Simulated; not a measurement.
# Sr2CdPt2: the relaxed cell by functional

The starting cell, a database entry at a slightly rescaled volume:

```xyz
5
Lattice="-2.2825 2.9711 4.5991 4.5650 0.0000 0.0000 2.2825 2.9711 -4.5991" Properties=species:S:1:pos:R:3 pbc="T T T"
Pt    2.2825    4.3398    0.0000
Pt    2.2825    1.6024    0.0000
Cd    0.0000    0.0000    0.0000
Sr    0.0000    2.9711    1.8392
Sr    4.5650    2.9711   -1.8392
```

Atoms and cell were relaxed at zero pressure with plane-wave PAW DFT (one set of PAW datasets, made under PBE, for all functionals; 420 eV, r2SCAN 500 eV; 6×6×6 Γ-centred mesh, fermi-dirac occupations of width 0.100 eV; no spin polarisation, no spin-orbit coupling, no dispersion correction), keeping the symmetry (Immm, No. 71).

Q: What cells and energies do LDA, PBEsol, PBE, r2SCAN give?

A: The relaxed conventional cells:

```csv
functional,a (Å),b (Å),c (Å),volume (Å³/atom),formation energy (eV/atom)
LDA,4.471,5.806,8.967,23.28,-0.756
PBEsol,4.514,5.877,9.101,24.14,-0.710
PBE,4.574,6.029,9.246,25.50,-0.746
r2SCAN,4.535,5.974,9.187,24.89,-0.817
```

LDA gives the smallest volume and PBE the largest, 9.5 % more, the usual order, since LDA overbinds and PBE's gradient terms loosen the lattice. PBEsol lies 3.7 % and r2SCAN 6.9 % over LDA. The formation energies span 0.11 eV an atom, lowest under r2SCAN.

Caveats: each relaxation keeps the start's symmetry, so a distorted cell may lie lower; computed cells are at 0 K with fixed nuclei; no spin-orbit coupling, which moves formation energies of heavy elements; formation energies are at zero smearing against the elements' usual phases under the same functional, gases as free molecules, uncorrected.

Run times: 5 timed runs behind this (inputs of 5 atoms) took 82 s to 2.1 min of wall time each (median 95 s), on 2 threads of Arm Neoverse N1. Launch command: `dft run input.yaml --threads 2 --pin off --max-ram 5632MiB --backend cpu --events-out ev --progress --plain --runs-dir out`. The hosts were shared, so the times are rough. The program was a development build.
